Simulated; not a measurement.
# Varying the input for Pb

All trials start from this input:

```yaml
crystal:
  lattice:
    - [3.4715901269, 0.0, 0.0]
    - [-1.7357950634, 3.0064852414, 0.0]
    - [0.0, 0.0, 5.99738957]
  atoms:
    - { symbol: Pb, position: [0.33333333, 0.66666667, 0.25] }
    - { symbol: Pb, position: [0.66666667, 0.33333333, 0.75] }
basis:
  ecutwfc: 420
kpoints:
  mp_grid: { grid: [6, 6, 4] }
hamiltonian:
  xc: pbe
scf:
  occupations: { method: gaussian, width: 0.1 }
output:
  forces: true
  stress: true
  eigenvalues: true
```

Command:

```bash
dft run input.yaml --threads 1 --pin off --max-ram 1331MiB --backend cpu --events-out ev --progress --plain --runs-dir out
```

The run converges in 6 SCF iterations on 21 irreducible k-points: pressure 1.30 GPa, no gap.

The inputs are trials, many of them unsound on purpose. Their numbers show the effect of the settings and aren't properties of the material. Each trial's input is given as a difference from the reference's; energies are extrapolated to zero smearing where there is one, and pressure is positive in compression. Charged cells sit in a uniform background, and their pressures hang on that convention.

Trial 1:

```diff
+total_charge: 0.5
 kpoints:
-  mp_grid: { grid: [6, 6, 4] }
+  mp_grid: { grid: [7, 5, 2] }
 hamiltonian:
-  xc: pbe
+  xc: pw92
```

The run converges in 6 SCF iterations on 36 irreducible k-points: pressure -1.76 GPa (with the neutralising background of the charged cell), largest force 0.018 eV/Å, no gap. It warns that the mesh lowers the symmetry.

Trial 2:

```diff
 basis:
-  ecutwfc: 420
+  ecutwfc: 280
```

The run converges in 6 SCF iterations on 21 irreducible k-points: energy 139 meV per atom above the reference, pressure 1.57 GPa, no gap. It warns that the cutoff lies under the recommended one, 420 eV for these potentials.

Trial 3:

```diff
 basis:
-  ecutwfc: 420
+  ecutwfc: "18 Ry"
 hamiltonian:
-  xc: pbe
+  xc: pbesol
 scf:
+  max_iter: 86
+accuracy: accurate
```

The program refuses the input:

```text
Error: YAML parse error: error: line 22 column 1: unknown variant `accurate`, expected one of low, medium, high
```

Next try, with these keys changed back:

```diff
-accuracy: accurate
```

The run converges in 6 SCF iterations on 21 irreducible k-points: pressure -1.98 GPa (unreliable at so low a cutoff), no gap. It warns that the cutoff lies under the recommended one, 420 eV for these potentials.

Trial 4:

```diff
 scf:
-  occupations: { method: gaussian, width: 0.1 }
+  occupations: { method: tetrahedron_uncorrected }
```

The run converges in 6 SCF iterations on 21 irreducible k-points: energy 150 meV per atom above the reference, pressure 1.98 GPa, no gap. It warns that the printed bands weren't solved further after the SCF.

Trial 5:

```diff
 scf:
-  occupations: { method: gaussian, width: 0.1 }
+  occupations: { method: gaussian, width: 0.39 }
+  n_extra_bands: 3
+magnetization:
+  spin_polarized: true
+  initial_magnetization: 5.0
+  spin_locking: { lock_magnetization: hard }
```

The run converges in 7 SCF iterations on 21 irreducible k-points: energy 4.83 eV per atom above the reference, pressure 18.47 GPa, no gap, cell moment 5.00 μB. It warns that the bands leave little room for a larger moment; that the SCF threshold is loose for the stress.

Trial 6:

```diff
 kpoints:
-  mp_grid: { grid: [6, 6, 4] }
+  mp_grid: { kspacing: 0.88 }
```

The run converges in 6 SCF iterations on 6 irreducible k-points: energy 69.3 meV per atom below the reference, pressure 0.10 GPa, no gap.

Timing: 7 of the runs behind this (inputs of 2 atoms) took 1.3 to 5.2 s of wall time each (median 2.5 s), on one thread (processor not recorded). Of these: PBEsol single point, 1.7 s; PBE single point (5 runs), 1.3 to 5.2 s each. The times give a sense of scale, and aren't a controlled comparison. The program was a development build.
